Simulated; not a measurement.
# H₈PdN₂Cl₆: ³⁵Cl NMR of the central transition

Cell: a Materials Project structure (computed, not necessarily an observed phase), taken as it stands.

```cif
data_H8PdN2Cl6
_symmetry_space_group_name_H-M 'Fm-3m'
_symmetry_Int_Tables_number 225
_cell_length_a 9.7642
_cell_length_b 9.7642
_cell_length_c 9.7642
_cell_angle_alpha 90.000
_cell_angle_beta 90.000
_cell_angle_gamma 90.000
loop_
_atom_site_label
_atom_site_type_symbol
_atom_site_symmetry_multiplicity
_atom_site_Wyckoff_symbol
_atom_site_fract_x
_atom_site_fract_y
_atom_site_fract_z
H H 32 f 0.8106 0.8106 0.6894
Pd Pd 4 a 0.0000 0.0000 0.0000
N N 8 c 0.7500 0.7500 0.7500
Cl Cl 24 e 0.5000 0.5000 0.7617
```

One atom of each set is listed; the run and its k-mesh use a cell of 17 atoms with edges of 6.90, 6.90, 6.90 Å.

The numbers come from a DFT calculation (PBE, plane waves and PAW, scalar-relativistic, 550 eV cutoff, Γ-centred 5×5×5 k-points, Fermi–Dirac smearing 0.02 eV).

³⁵Cl has I = 3/2 and Q = -81.12 mb (Pyykkö 2018); at 35.2 T its Larmor frequency is ν₀ = 147.0 MHz. Only the quadrupole interaction is simulated: positions count from each site's isotropic chemical shift, and shift anisotropy, dipolar and J coupling are left out.

Simulated pattern of one Cl site (static powder, Gaussian broadening 100 kHz):

```tsv
offset (kHz)	height
-1796.4	1
-1671.6	83
-1546.8	100
-1422.1	63
-1297.3	51
-1172.5	44
-1047.7	40
-922.9	38
-798.2	36
-673.4	35
-548.6	33
-423.8	33
-299.0	32
-174.3	32
-49.5	31
75.3	26
200.1	27
324.8	29
449.6	31
574.4	36
699.2	44
824.0	71
948.7	59
1073.5	1
```

Question: Which |C_Q| and η does the pattern imply?

Answer: The pattern spans 2582 kHz before broadening and its centre of gravity is at -496 kHz, which fixes P_Q; the places of the horns and steps fix η. That gives P_Q = 54.0 MHz, |C_Q| = 54.0 MHz and η = 0.00. The sign of C_Q can't be read from the pattern.

An axis of threefold or higher order runs through Cl, so V_zz lies along it and η is zero.

With ν_Q/ν₀ up to 0.18, terms beyond second order are no longer negligible.

The largest force is 0.3 eV/Å, so the atoms aren't at the calculated equilibrium and relaxing them would move these values. Without spin–orbit coupling (the program notes it for Pd) the gradients can shift by some per cent, and by up to a factor of two, as the program warns.

The run behind this (17 atoms in its input) took 22 s of wall time on one thread of Arm Neoverse V1. Launch command: `dft run input.yaml --threads 1 --pin off --max-ram 2560MiB --backend cpu --events-out ev --progress --plain --runs-dir out`. The host was shared with other jobs. The program was a development build.
